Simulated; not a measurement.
Runs of the program on NbB2. Symmetry: P6/mmm, No. 191, hexagonal system. Conventional cell: a = 3.086 Å, b = 3.086 Å, c = 3.306 Å, α = 90.00°, β = 90.00°, γ = 120.00°. Nb (site symmetry 6/mmm) is surrounded by 12 B at 2.43 Å. Around B (site symmetry -6m2) lie 3 B at 1.78 Å.

```csv
task,level,spin,cell,k mesh,smearing,points for each segment of the path,gap on the mesh (eV),pressure (GPa),relaxed volume (Å³/atom)
single point,PBE,off,as given,10 × 10 × 8,gaussian 0.05 eV,-,none,6.3,-
band structure,LDA,off,as given,10 × 10 × 8,fermi-dirac 0.05 eV,14,none,-5.0,-
band structure,PBEsol,"SOC, no magnetisation",as given,7 × 7 × 6,fermi-dirac 0.05 eV,14,none,0.6,-
relaxation of cell and atoms,LDA,off,relaxed,10 × 10 × 8,fermi-dirac 0.05 eV,-,-,0.0,8.94
band structure,PBE,"SOC, no magnetisation",as given,7 × 7 × 6,fermi-dirac 0.05 eV,14,none,(c),-
band structure,LDA,"SOC, no magnetisation",as given,7 × 7 × 6,fermi-dirac 0.05 eV,14,none,(a),-
relaxation of cell and atoms,PBEsol,off,relaxed,10 × 10 × 8,fermi-dirac 0.05 eV,-,-,0.0,9.10
band structure,PBEsol,off,as given,10 × 10 × 8,fermi-dirac 0.05 eV,14,none,0.5,-
band structure,RPBE,off,as given,10 × 10 × 8,fermi-dirac 0.05 eV,14,none,10.4,-
relaxation of cell and atoms,RPBE,off,relaxed,10 × 10 × 8,fermi-dirac 0.05 eV,-,none,0.0,(b)
single point,PBEsol,off,as given,10 × 10 × 8,gaussian 0.1 eV,-,none,0.5,-
single point,RPBE,off,as given,10 × 10 × 8,gaussian 0.1 eV,-,none,10.4,-
```

Alike in all rows: potentials or basis built-in PAW; cutoff (eV) 420.

Q: Estimate the missing entries.

A: (a) -4.9; (b) 9.41; (c) 6.5.

Caveats: the PAW data sets come from PBE, with cores solved anew for the run's functional, which leaves a small shift of forces and pressure (some runs); the plane-wave basis is chosen anew once the cell has moved, so the energies of steps on either side of that aren't comparable (some runs).

A k mesh can miss the band edges, and rows without SOC leave out spin-orbit coupling on Nb.

A gap of «none» marks a metal or a gap under the smearing width.

Timing: 12 timed runs behind this (inputs of 3 atoms) took 0.98 to 5.8 s of wall time each (median 1.8 s), on 2 threads of Intel Xeon Platinum 8259CL (Skylake/Cascade Lake) or Intel Xeon Platinum 8375C (Ice Lake). Among them: RPBE single point, 0.98 s; PBEsol band structure, 1.2 s; RPBE band structure, 1.2 s; LDA cell relaxation, 2.8 s; LDA band structure with spin-orbit coupling, 5.1 s; PBEsol band structure with spin-orbit coupling, 5.8 s. Each time covers all that its run computed. The hosts were shared, and the program was a development build.
